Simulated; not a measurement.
**BaLiF₃ (Pm-3m) under strain**

BaLiF₃ (Pm-3m) from a database of computed structures, relaxed with r2SCAN. It is cubic, Pm-3m (No. 221); a = 3.981 Å in the conventional setting, 12.62 Å³ an atom. Around Ba lie 12 F at 2.82 Å; around Li lie 6 F at 1.99 Å; around F lie 2 Li at 1.99 Å and 4 Ba at 2.82 Å.

The axes x, y and z are those of this cell:
```yaml
crystal:
  lattice:
    - [3.98108, 0.00000, 0.00000]
    - [0.00000, 3.98108, 0.00000]
    - [0.00000, 0.00000, 3.98108]
  atoms:
    - { symbol: Ba, position: [0.00000, 0.00000, 0.00000] }
    - { symbol: Li, position: [0.50000, 0.50000, 0.50000] }
    - { symbol: F, position: [0.00000, 0.50000, 0.50000] }
    - { symbol: F, position: [0.50000, 0.50000, 0.00000] }
    - { symbol: F, position: [0.50000, 0.00000, 0.50000] }
```

Unstrained: PBE gives a direct gap of 6.738 eV at Γ. r2SCAN gives a direct gap of 7.400 eV at Γ. The HSE06 gap is direct at Γ: 8.750 eV. Meshes: PBE 6×6×6, r2SCAN 6×6×6, HSE06 4×4×4. Strains are changes of length per length, and xy shears are angles. After each strain the atoms were relaxed again with r2SCAN within the symmetry that the strain leaves, so tilts or polar shifts that break it weren't tested; points keep the names that they have in the unstrained zone. (Simulation; spin polarisation is off.)

Changes of the least gap in eV (an overlap counts as a negative gap):
```json
{"strain": "xy shear, engineering strain (angle) -1.67 %", "volume change (%)": "0.0", "space group": "Cmmm", "PBE": "-0.042", "r2SCAN": "-0.042", "HSE06": "-0.042", "energy rise, r2SCAN (meV/atom)": "0.6"}
{"strain": "isotropic +1.87 % on every length", "volume change (%)": "+5.7", "space group": "Pm-3m", "PBE": "-0.095", "r2SCAN": "-0.105", "HSE06": "-0.102", "energy rise, r2SCAN (meV/atom)": "9.1"}
{"strain": "biaxial +2.41 % in x and y, z held", "volume change (%)": "+4.9", "space group": "P4/mmm", "PBE": "-0.207", "r2SCAN": "-0.219", "HSE06": "-0.219", "energy rise, r2SCAN (meV/atom)": "8.0"}
```

Xy shear, engineering strain (angle) -1.67 %. HSE06: the gap goes from 8.750 to 8.708 eV (-0.042 eV); with r2SCAN the top three valence levels at Γ, degenerate before, become 1+1+1 from the top over 79 meV. Stress change with r2SCAN, compression positive: xx +0.03, yy +0.03, zz 0.00, xy +0.87 GPa.

Isotropic +1.87 % on every length. HSE06: the gap goes from 8.750 to 8.648 eV (-0.102 eV). Stress change with r2SCAN, compression positive: xx -3.91, yy -3.91, zz -3.91 GPa. For HSE06, dE_g/d ln V = -1.9 eV over this step.

Biaxial +2.41 % in x and y, z held. HSE06: the gap goes from 8.750 to 8.531 eV (-0.219 eV); with r2SCAN the top three valence levels at Γ, degenerate before, become 2+1 from the top over 14 meV. Stress change with r2SCAN, compression positive: xx -4.00, yy -4.00, zz -2.15 GPa.

Spin-orbit coupling is left out.

The meshes of the hybrids are coarse, so their gaps aren't converged to the digits shown.

The splittings at Γ are without spin-orbit coupling, which regroups them where it is of like size or larger.

Wall-clock times with 5 atoms in the input: PBE single point (4 runs), 0.99 to 2 s each; r2SCAN single point (4 runs), 2 to 5 s each; HSE06 single point (4 runs), 23 to 29 s each. They ran on 4 threads of Arm Neoverse V1. Launch command: `dft run input.yaml --threads 4 --pin off --max-ram 4608MiB --backend cpu --events-out ev --progress --plain --runs-dir out`. This isn't a like-for-like benchmark. The hosts were shared, so the times are rough. The program was a development build.
